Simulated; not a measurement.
The calculation used DFT PBE, scalar-relativistic, plane waves, PAW. Settings: cutoff 420 eV, Γ-centred meshes spaced at most about 0.3 Å⁻¹ (2π included), Gaussian smearing. No spin polarisation.

Temperature and zero-point effects are left out.

Task: Order these relaxed structures of KAs by energy, lowest first, with the energy over the lowest of them.
A.

```
K As
1.0
     6.29980    0.00000    0.00000
     0.00000    4.41950    0.00000
     0.00000    0.00000    9.43460
K As
4 4
Direct
  0.94067 0.75000 0.16826
  0.05933 0.25000 0.83174
  0.55933 0.25000 0.66826
  0.44067 0.75000 0.33174
  0.92151 0.75000 0.53797
  0.07849 0.25000 0.46203
  0.57849 0.25000 0.03797
  0.42151 0.75000 0.96203
```

B.

```
K As
1.0
     6.55755    0.00000    0.00000
     0.00000    6.79513    0.00000
     0.00000    0.00000   11.74605
K As
8 8
Direct
  0.33394 0.14571 0.28990
  0.16606 0.85429 0.78990
  0.66606 0.64571 0.21010
  0.83394 0.35429 0.71010
  0.59984 0.89397 0.58140
  0.90016 0.10603 0.08140
  0.40016 0.39397 0.91860
  0.09984 0.60603 0.41860
  0.09321 0.06525 0.53343
  0.40679 0.93475 0.03343
  0.90679 0.56525 0.96657
  0.59321 0.43475 0.46657
  0.83276 0.18011 0.38847
  0.66724 0.81989 0.88847
  0.16724 0.68011 0.11153
  0.33276 0.31989 0.61153
```

Result: B (0 meV/atom), A (113 meV/atom). Forms: B P2_12_12_1; A Pnma. Counting As atoms around K (those within 1.25 times the shortest such distance or 1.15 times the sum of covalent radii; a plus sign parts nearer from farther groups; a slash parts the counts of unlike sites): B has K 5+2/7; A has K 7. B and A both hold As–As chains. Origin: A, invented; B, reached from a measured cell (COD), among other starts.

Cells relaxed within their symmetry can be saddle points. Some structure types and database cells were kept out of the candidates from the start, so a known form may be missing.
